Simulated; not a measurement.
Telling polymorphs of Li4B2O5 apart by ⁷Li

The numbers come from a DFT calculation (PBE, plane waves and PAW, scalar-relativistic, 420 eV cutoff). Q(⁷Li) = -40.10 mb, I = 3/2. The cells come from the Materials Project (computed, not necessarily observed phases), with the atoms as given. Forces reach 0.3 eV/Å in them. Spin–orbit coupling is left out.

**Question.** Rank the structures by their largest ⁷Li |C_Q|, smallest first.
A.
Li4B2O5
```cif
data_Li4B2O5
_symmetry_space_group_name_H-M 'C2/c'
_symmetry_Int_Tables_number 15
_cell_length_a 9.6597
_cell_length_b 7.1785
_cell_length_c 6.0571
_cell_angle_alpha 90.000
_cell_angle_beta 108.826
_cell_angle_gamma 90.000
loop_
_atom_site_label
_atom_site_type_symbol
_atom_site_symmetry_multiplicity
_atom_site_Wyckoff_symbol
_atom_site_fract_x
_atom_site_fract_y
_atom_site_fract_z
Li1 Li 8 f 0.3686 0.6968 0.2352
Li2 Li 8 f 0.3661 0.0241 0.0327
B B 8 f 0.4040 0.3487 0.3412
O13 O 8 f 0.2363 0.9115 0.2151
O15 O 8 f 0.4639 0.2007 0.4810
O16 O 4 e 0.5000 0.4546 0.2500
```
B.
Li4B2O5
```cif
data_Li4B2O5
_symmetry_space_group_name_H-M 'P-1'
_symmetry_Int_Tables_number 2
_cell_length_a 4.8790
_cell_length_b 7.0213
_cell_length_c 7.0650
_cell_angle_alpha 60.475
_cell_angle_beta 70.174
_cell_angle_gamma 75.039
loop_
_atom_site_label
_atom_site_type_symbol
_atom_site_symmetry_multiplicity
_atom_site_Wyckoff_symbol
_atom_site_fract_x
_atom_site_fract_y
_atom_site_fract_z
Li1 Li 2 i 0.9730 0.4245 0.2050
Li2 Li 2 i 0.5031 0.6900 0.9722
Li3 Li 2 i 0.7900 0.3366 0.6561
Li4 Li 2 i 0.0293 0.0306 0.3064
B9 B 2 i 0.1115 0.1427 0.9186
B10 B 2 i 0.5489 0.7244 0.5305
O13 O 2 i 0.7354 0.1954 0.4851
O14 O 2 i 0.7875 0.7507 0.3390
O15 O 2 i 0.1296 0.2764 0.0097
O16 O 2 i 0.6266 0.5923 0.7329
O17 O 2 i 0.7927 0.0982 0.9626
```

**Answer.** A (0.118 MHz), B (0.231 MHz).

Time and hardware: of two timed runs behind this (inputs of 22 atoms), the shorter needed 15 s of wall time and the longer 47 s, on one thread of Intel Xeon 6975P-C (Granite Rapids) or Intel Xeon Platinum 8259CL (Skylake/Cascade Lake). Launch command: `dft run input.yaml --threads 1 --pin off --max-ram 2560MiB --backend cpu --events-out ev --progress --plain --runs-dir out`. The hosts were shared, so the times are rough. The program was a development build.
